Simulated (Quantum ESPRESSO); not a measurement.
# FeSi2 (Linzhiite) (P4/mmm) in Quantum ESPRESSO: further runs, part 2 of 2

Quantum ESPRESSO 7.5.

**3. Phonons, PBE, collinear spin, ferromagnetic start, target pressure 10 GPa, at which the enthalpy is minimised**

File pw.in:

```
&CONTROL
  calculation = 'scf'
  prefix = 'pwscf'
  outdir = './tmp'
  pseudo_dir = './pseudo'
  tprnfor = .true.
  tstress = .true.
  disk_io = 'low'
/
&SYSTEM
  ibrav = 0
  nat = 3
  ntyp = 2
  ecutwfc = 45
  ecutrho = 360
  nbnd = 22
  occupations = 'smearing'
  smearing = 'fd'
  degauss = 0.00367493
  nspin = 2
  starting_magnetization(1) = 0.1875
  starting_magnetization(2) = 0
/
&ELECTRONS
  conv_thr = 6d-10
  electron_maxstep = 120
  mixing_beta = 0.3
/
ATOMIC_SPECIES
Fe    55.8450 fe_pbe_v1.5.uspp.F.UPF
Si    28.0850 si_pbe_v1.uspp.F.UPF
CELL_PARAMETERS angstrom
   2.6840000000    0.0000000000    0.0000000000
   0.0000000000    2.6840000000    0.0000000000
   0.0000000000    0.0000000000    5.1280000000
ATOMIC_POSITIONS angstrom
Fe     0.0000000000    0.0000000000    0.0000000000
Si     1.3420000000    1.3420000000    3.7434400000
Si     1.3420000000    1.3420000000    1.3845600000
K_POINTS automatic
6 6 2 1 1 1
```

File relax.in:

```
&CONTROL
  calculation = 'vc-relax'
  prefix = 'pwscf'
  outdir = './tmp'
  pseudo_dir = './pseudo'
  tprnfor = .true.
  tstress = .true.
  disk_io = 'low'
  nstep = 40
  forc_conv_thr = 0.0001
  etot_conv_thr = 1d-06
/
&SYSTEM
  ibrav = 0
  nat = 3
  ntyp = 2
  ecutwfc = 45
  ecutrho = 360
  nbnd = 22
  occupations = 'smearing'
  smearing = 'fd'
  degauss = 0.00367493
  nspin = 2
  starting_magnetization(1) = 0.1875
  starting_magnetization(2) = 0
/
&ELECTRONS
  conv_thr = 6d-10
  electron_maxstep = 120
  mixing_beta = 0.3
/
&IONS
  ion_dynamics = 'bfgs'
/
&CELL
  cell_dynamics = 'bfgs'
  press = 100
  press_conv_thr = 0.2
/
ATOMIC_SPECIES
Fe    55.8450 fe_pbe_v1.5.uspp.F.UPF
Si    28.0850 si_pbe_v1.uspp.F.UPF
CELL_PARAMETERS angstrom
   2.6840000000    0.0000000000    0.0000000000
   0.0000000000    2.6840000000    0.0000000000
   0.0000000000    0.0000000000    5.1280000000
ATOMIC_POSITIONS angstrom
Fe     0.0000000000    0.0000000000    0.0000000000
Si     1.3420000000    1.3420000000    3.7434400000
Si     1.3420000000    1.3420000000    1.3845600000
K_POINTS automatic
6 6 2 1 1 1
```

File scf2.in:

```
&CONTROL
  calculation = 'scf'
  prefix = 'pwscf'
  outdir = './tmp'
  pseudo_dir = './pseudo'
  tprnfor = .true.
  tstress = .true.
  disk_io = 'low'
/
&SYSTEM
  ibrav = 0
  nat = 3
  ntyp = 2
  ecutwfc = 45
  ecutrho = 360
  nbnd = 22
  occupations = 'smearing'
  smearing = 'fd'
  degauss = 0.00367493
  nspin = 2
  starting_magnetization(1) = 0.1875
  starting_magnetization(2) = 0
/
&ELECTRONS
  conv_thr = 1d-13
  electron_maxstep = 120
  mixing_beta = 0.3
  startingpot = 'file'
  startingwfc = 'file'
/
ATOMIC_SPECIES
Fe    55.8450 fe_pbe_v1.5.uspp.F.UPF
Si    28.0850 si_pbe_v1.uspp.F.UPF
CELL_PARAMETERS angstrom
   2.6570973138    0.0000000000    0.0000000000
   0.0000000000    2.6570973138    0.0000000000
   0.0000000000    0.0000000000    5.0661048892
ATOMIC_POSITIONS angstrom
Fe     0.0000000000    0.0000000000    0.0000000000
Si     1.3285486569    1.3285486569    3.6834101380
Si     1.3285486569    1.3285486569    1.3826947512
K_POINTS automatic
6 6 2 1 1 1
```

File ph.in:

```
phonons of FeSi2
&INPUTPH
  prefix = 'pwscf'
  outdir = './tmp'
  tr2_ph = 1d-16
  fildyn = 'dyn'
  niter_ph = 60
  alpha_mix(1) = 0.4
/
0.0000000000 0.0000000000 0.0000000000
```

File dynmat.in:

```
&INPUT
  fildyn = 'dyn'
  asr = 'crystal'
  filout = 'dynmat.disp'
  fileig = 'dynmat.eig'
/
```

Potentials or basis: GBRV 1.5 PBE.

The run is started by

```console
$ OMP_NUM_THREADS=1 pw.x -in pw.in > pw.out
$ OMP_NUM_THREADS=1 pw.x -in relax.in > relax.out
$ OMP_NUM_THREADS=1 pw.x -in scf2.in > scf2.out
$ OMP_NUM_THREADS=1 ph.x -in ph.in > ph.out
$ OMP_NUM_THREADS=1 dynmat.x -in dynmat.in > dynmat.out
```

pw.out:

```text
This program is part of the open-source Quantum ESPRESSO suite
     for quantum simulation of materials; please cite
[... 9 lines left out ...]
     --------------------
     sticks:   dense  smooth     PW     G-vecs:    dense   smooth      PW
     Sum         749     373    113                28807    10117    1735

     Using Slab Decomposition

     bravais-lattice index     =            0
     lattice parameter (alat)  =       5.0720  a.u.
     unit-cell volume          =     249.2927 (a.u.)^3
     number of atoms/cell      =            3
     number of atomic types    =            2
     number of electrons       =        24.00
     number of Kohn-Sham states=           22
     kinetic-energy cutoff     =      45.0000  Ry
     charge density cutoff     =     360.0000  Ry
     scf convergence threshold =      6.0E-10
     mixing beta               =       0.3000
     number of iterations used =            8  plain     mixing
     Exchange-correlation= SLA  PW   PBE  PBE
                           (   1   4   3   4   0   0   0)

     celldm(1)=   5.072025  celldm(2)=   0.000000  celldm(3)=   0.000000
     celldm(4)=   0.000000  celldm(5)=   0.000000  celldm(6)=   0.000000

     crystal axes: (cart. coord. in units of alat)
               a(1) = (   1.000000   0.000000   0.000000 )
               a(2) = (   0.000000   1.000000   0.000000 )
               a(3) = (   0.000000   0.000000   1.910581 )

     reciprocal axes: (cart. coord. in units 2 pi/alat)
               b(1) = (  1.000000  0.000000  0.000000 )
               b(2) = (  0.000000  1.000000  0.000000 )
               b(3) = (  0.000000  0.000000  0.523401 )

     PseudoPot. # 1 for Fe read from file:
     fe_pbe_v1.5.uspp.F.UPF
     Pseudo is Ultrasoft + core correction, Zval = 16.0
     Generated by new atomic code, or converted to UPF format
     Using radial grid of  861 points,  6 beta functions with:
                l(1) =   0
                l(2) =   0
                l(3) =   1
                l(4) =   1
                l(5) =   2
                l(6) =   2
     Q(r) pseudized with  8 coefficients,  rinner =    1.000   1.000   1.000
                                                       1.000   1.000

     PseudoPot. # 2 for Si read from file:
     si_pbe_v1.uspp.F.UPF
     Pseudo is Ultrasoft + core correction, Zval =  4.0
     Generated by new atomic code, or converted to UPF format
     Using radial grid of  899 points,  6 beta functions with:
                l(1) =   0
                l(2) =   0
                l(3) =   1
                l(4) =   1
                l(5) =   2
                l(6) =   2
     Q(r) pseudized with  8 coefficients,  rinner =    0.900   0.900   0.900
                                                       0.900   0.900

     atomic species   valence    mass     pseudopotential
     Fe               16.00    55.84500     Fe( 1.00)
     Si                4.00    28.08500     Si( 1.00)

     Starting magnetic structure
     atomic species   magnetization
     Fe              0.188
     Si              0.000

     16 Sym. Ops., with inversion, found

   Cartesian axes

     site n.     atom                  positions (alat units)
         1        Fe     tau(   1) = (   0.0000000   0.0000000   0.0000000  )
         2        Si     tau(   2) = (   0.5000000   0.5000000   1.3947243  )
         3        Si     tau(   3) = (   0.5000000   0.5000000   0.5158569  )

     number of k points=     6  Fermi-Dirac smearing, width (Ry)=  0.0037
                       cart. coord. in units 2pi/alat
        k(    1) = (   0.0833333   0.0833333   0.1308502), wk =   0.1111111
        k(    2) = (   0.0833333   0.2500000   0.1308502), wk =   0.2222222
        k(    3) = (   0.0833333   0.4166667   0.1308502), wk =   0.2222222
        k(    4) = (   0.2500000   0.2500000   0.1308502), wk =   0.1111111
        k(    5) = (   0.2500000   0.4166667   0.1308502), wk =   0.2222222
        k(    6) = (   0.4166667   0.4166667   0.1308502), wk =   0.1111111

     Dense  grid:    28807 G-vectors     FFT dimensions: (  32,  32,  60)

     Smooth grid:    10117 G-vectors     FFT dimensions: (  24,  24,  45)

     Check: negative core charge=   -0.000007
     Generating pointlists ...
     new r_m :   0.3611 (alat units)  1.8313 (a.u.) for type    1
     new r_m :   0.3611 (alat units)  1.8313 (a.u.) for type    2

     Initial potential from superposition of free atoms

     starting charge      22.9987, renormalised to      24.0000
     Starting wfcs are   21 randomized atomic wfcs +    1 random wfcs

     Self-consistent Calculation

     iteration #  1     ecut=    45.00 Ry     beta= 0.30
     Davidson diagonalization with overlap
     ethr =  1.00E-02,  avg # of iterations =  5.7

     total energy              =    -269.44944551 Ry
     estimated scf accuracy    <       0.72898498 Ry

     total magnetization       =     1.26 Bohr mag/cell
     absolute magnetization    =     1.69 Bohr mag/cell

     iteration #  2     ecut=    45.00 Ry     beta= 0.30
     Davidson diagonalization with overlap
     ethr =  3.04E-03,  avg # of iterations =  2.0

     total energy              =    -269.48030419 Ry
     estimated scf accuracy    <       0.83410224 Ry

     total magnetization       =     0.88 Bohr mag/cell
     absolute magnetization    =     1.26 Bohr mag/cell
[... 161 lines left out ...]
     iteration # 19     ecut=    45.00 Ry     beta= 0.30
     Davidson diagonalization with overlap
     ethr =  2.24E-10,  avg # of iterations =  1.5

     total energy              =    -269.62247668 Ry
     estimated scf accuracy    <          1.3E-09 Ry

     total magnetization       =     0.05 Bohr mag/cell
     absolute magnetization    =     0.07 Bohr mag/cell

     iteration # 20     ecut=    45.00 Ry     beta= 0.30
     Davidson diagonalization with overlap
     ethr =  5.44E-12,  avg # of iterations =  2.7

     Magnetic moment per site  (integrated on atomic sphere of radius R)
     atom   1 (R=0.361)  charge= 14.4375  magn=  0.0574
     atom   2 (R=0.361)  charge=  1.8467  magn= -0.0016
     atom   3 (R=0.361)  charge=  1.8467  magn= -0.0016

     End of self-consistent calculation

 ------ SPIN UP ------------

          k = 0.0833 0.0833 0.1309 (  1281 PWs)   bands (ev):

   -72.8466 -38.9798 -38.9791 -38.8474   0.8708   3.5482   8.4769  10.6655
    12.2303  12.4238  12.9630  13.3372  17.6618  18.0278  18.8053  19.9131
    21.1553  23.6834  24.5868  24.9941  26.3460  27.0684

          k = 0.0833 0.2500 0.1309 (  1277 PWs)   bands (ev):

   -72.8411 -39.0386 -38.9740 -38.8408   1.9636   4.4941   9.1715  10.1840
    11.3804  12.1316  12.6611  13.0290  15.0663  16.9591  18.7082  19.6542
    21.3637  22.0724  24.8493  27.0524  27.7556  28.2827

          k = 0.0833 0.4167 0.1309 (  1264 PWs)   bands (ev):

   -72.8357 -39.0974 -38.9686 -38.8342   3.9224   6.0555   7.5674   9.5705
    10.3701  11.7575  12.1996  13.1122  14.6886  15.9293  18.1084  20.0390
    21.3205  23.0628  25.0753  25.4593  26.6191  27.6470
[... 7 lines left out ...]
          k = 0.2500 0.4167 0.1309 (  1266 PWs)   bands (ev):

   -72.8303 -39.0902 -39.0260 -38.8280   4.8090   6.8506   8.4099   9.7789
    10.3437  11.9089  12.2772  13.4614  14.7120  16.2098  16.9123  18.8949
    19.1992  20.7276  21.6277  23.2619  24.1685  26.4263

          k = 0.4167 0.4167 0.1309 (  1264 PWs)   bands (ev):

   -72.8250 -39.0833 -39.0826 -38.8218   6.1058   8.0677   9.3066   9.7878
    10.5076  11.0023  12.6090  14.2755  14.4340  15.8258  16.1355  17.2962
    17.8474  19.5100  20.3676  20.4720  23.5681  27.0729

 ------ SPIN DOWN ----------

          k = 0.0833 0.0833 0.1309 (  1281 PWs)   bands (ev):

   -72.7733 -38.8895 -38.8888 -38.8151   0.8701   3.5475   8.4817  10.7575
    12.2580  12.4604  12.9961  13.3749  17.6767  18.0384  18.8097  19.9203
    21.1600  23.6928  24.5855  24.9940  26.3485  27.0795

          k = 0.0833 0.2500 0.1309 (  1277 PWs)   bands (ev):

   -72.7679 -38.9486 -38.8837 -38.8085   1.9631   4.4936   9.1790  10.2366
    11.4030  12.1663  12.6947  13.0663  15.1137  16.9846  18.7173  19.6600
    21.3697  22.0812  24.8499  27.0553  27.7584  28.2848

          k = 0.0833 0.4167 0.1309 (  1264 PWs)   bands (ev):

   -72.7624 -39.0076 -38.8783 -38.8019   3.9220   6.0565   7.5759   9.5839
    10.3768  11.8089  12.2289  13.1540  14.7692  15.9582  18.1262  20.0482
    21.3235  23.0645  25.0798  25.4636  26.6225  27.6494
[... 7 lines left out ...]
          k = 0.2500 0.4167 0.1309 (  1266 PWs)   bands (ev):

   -72.7570 -39.0003 -38.9358 -38.7957   4.8083   6.8529   8.4182   9.7915
    10.3600  11.9302  12.3223  13.4947  14.7985  16.2337  16.9271  18.9063
    19.2126  20.7353  21.6318  23.2693  24.1759  26.4334

          k = 0.4167 0.4167 0.1309 (  1264 PWs)   bands (ev):

   -72.7517 -38.9934 -38.9927 -38.7895   6.1059   8.0745   9.3203   9.7957
    10.5161  11.0093  12.6378  14.3927  14.4539  15.8612  16.1365  17.3091
    17.8695  19.5216  20.3819  20.4793  23.5718  27.0808

     the Fermi energy is    14.3958 ev

!    total energy              =    -269.62247669 Ry
     estimated scf accuracy    <          3.5E-10 Ry
     smearing contrib. (-TS)   =      -0.00091364 Ry
     internal energy E=F+TS    =    -269.62156305 Ry

     The total energy is F=E-TS. E is the sum of the following terms:
     one-electron contribution =    -211.03703653 Ry
     hartree contribution      =     118.35955856 Ry
     xc contribution           =     -38.17098561 Ry
     ewald contribution        =    -138.77309946 Ry

     total magnetization       =     0.05 Bohr mag/cell
     absolute magnetization    =     0.07 Bohr mag/cell

     convergence has been achieved in  20 iterations

     Forces acting on atoms (cartesian axes, Ry/au):

     atom    1 type  1   force =     0.00000000    0.00000000    0.00000000
     atom    2 type  2   force =     0.00000000    0.00000000   -0.01136532
     atom    3 type  2   force =     0.00000000    0.00000000    0.01136532

     Total force =     0.016073     Total SCF correction =     0.000020

     Computing stress (Cartesian axis) and pressure

          total   stress  (Ry/bohr**3)                   (kbar)     P=       36.32
   0.00033230   0.00000000   0.00000000           48.88        0.00        0.00
   0.00000000   0.00033230   0.00000000            0.00       48.88        0.00
   0.00000000   0.00000000   0.00007603            0.00        0.00       11.18

=------------------------------------------------------------------------------=
   JOB DONE.
=------------------------------------------------------------------------------=
```

Results:

```yaml
Free_energy: -3668.3557 eV
Relaxed_volume: 11.92 Å³/atom
Relaxed_cell: a = 2.657 Å, b = 2.657 Å, c = 5.066 Å, α = 90.00°, β = 90.00°, γ = 90.00°
Space_group_after_relaxing_to_0.05_Å: P4/mmm (No. 123)
Pressure_after_relaxing: 10.0 GPa
Band_gap_on_the_k_mesh: none (metal or under the smearing width)
Net_moment: 0.10 μB per cell
Absolute_moment: 0.12 μB per cell
Site_moments: Fe +0.10; Si -0.00 μB
Valence_electrons_inside_the_program's_atomic_spheres: Fe 14.44; Si 1.85
Highest_phonon_frequency_at_Γ: 564 cm⁻¹
```

Step by step:
```csv
step,energy change (eV),largest force (eV/Å),pressure (GPa),volume (Å³)
1,0.0000,0.2922,3.63,36.94
2,0.0470,0.2430,10.64,35.75
3,0.0417,0.0784,10.02,35.81
4,0.0419,0.0002,9.90,35.80
5,0.0430,0.0115,9.93,35.78
6,0.0437,0.0031,9.98,35.77
7,0.0438,0.0002,10.00,35.77
```

Final structure:
```xyz
3
Lattice="2.6571 0.0000 0.0000 0.0000 2.6571 0.0000 0.0000 0.0000 5.0661" Properties=species:S:1:pos:R:3 pbc="T T T"
Fe    0.0000    0.0000    0.0000
Si    1.3285    1.3285    3.6834
Si    1.3285    1.3285    1.3827
```

Levels at points of the mesh, in eV from the Fermi level:
Spin up:
| k point | band 9 | band 10 | band 11 | band 12 | band 13 | band 14 | band 15 | band 16 |
| --- | --- | --- | --- | --- | --- | --- | --- | --- |
| (0.08, 0.08, 0.25) | -2.22 | -1.99 | -1.44 | -1.04 | 3.34 | 3.80 | 4.65 | 5.67 |
Spin down:
```csv
k point,band 10,band 11,band 12,band 13,band 14,band 15
"(0.08, 0.08, 0.25)",-1.93,-1.38,-0.98,3.37,3.82,4.67
```

Phonon frequencies in cm⁻¹ (negative: imaginary):
| q point | frequencies |
| --- | --- |
| (0.000, 0.000, 0.000) | 7 9 9 231 231 304 304 380 564 |

Optical modes at Γ, degenerate ones joined:
```tsv
cm⁻¹	components	symmetry	active in
231	2	Eg	Raman
304	2	Eu	IR
380	1	A2u	IR
564	1	A1g	Raman
```

Caveat: the k mesh is coarse (spacing up to 0.61 Å⁻¹), so the values aren't converged; the mesh is thin for the phonons of a metal; the cell is more than 3 GPa from zero pressure, which shifts response properties.
